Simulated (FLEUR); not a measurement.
InAs:

```xyz
2
Lattice="0.0000 3.0180 3.0180 3.0180 0.0000 3.0180 3.0180 3.0180 0.0000" Properties=species:S:1:pos:R:3 pbc="T T T"
In   -0.0393    0.0690   -0.0222
As    4.3990    4.4249    4.4619
```

The cell isn't the ideal one: atoms moved at random, drawn with an rms of 0.15 Å.

| Quantity | Value |
| --- | --- |
| Program | FLEUR MaX-R8.1 (patched build s14) |
| Task | relaxation of the atoms |
| Functional | PBEsol |
| Potentials or basis | all-electron |
| Basis | FLAPW |
| Kmax | 3.92 1/bohr |
| k mesh | 4 × 4 × 4 |
| Occupations | fermi-dirac, width 0.1 eV |
| Spin | no spin polarisation |

At the start: volume 27.49 Å³/atom.

Question: Where does the relaxation end?

Answer: Over 6 steps the energy falls by 67.4 meV/atom; space group F-43m (No. 216, to 0.05 Å).

Step by step:
```tsv
step	energy change (eV)	largest force (eV/Å)
1	0.0000	1.3549
2	-0.0349	1.1535
3	-0.1312	0.2377
4	-0.1347	0.0508
5	-0.1349	0.0095
6	-0.1349	0.0018
```

Final structure:
```cif
data_structure
_symmetry_space_group_name_H-M 'P 1'
_symmetry_Int_Tables_number 1
_cell_length_a 4.2681
_cell_length_b 4.2681
_cell_length_c 4.2681
_cell_angle_alpha 60.000
_cell_angle_beta 60.000
_cell_angle_gamma 60.000
_cell_volume 54.98
loop_
_atom_site_label
_atom_site_type_symbol
_atom_site_fract_x
_atom_site_fract_y
_atom_site_fract_z
_atom_site_occupancy
In1 In 0.00388 0.98163 0.99066 1
As1 As 0.75389 0.73169 0.74061 1
```

Caveat: the k mesh is coarse (spacing up to 0.45 Å⁻¹), so the values aren't converged.

The PBEsol relaxation behind this (2 atoms in its input) took 6.3 min on one thread of Intel Xeon Platinum 8581C (Emerald Rapids). Command: `inpgen -f crystal.txt -profile fastHighL; fleur (run 6 times, once a step)`. The host was shared, so the time is rough.
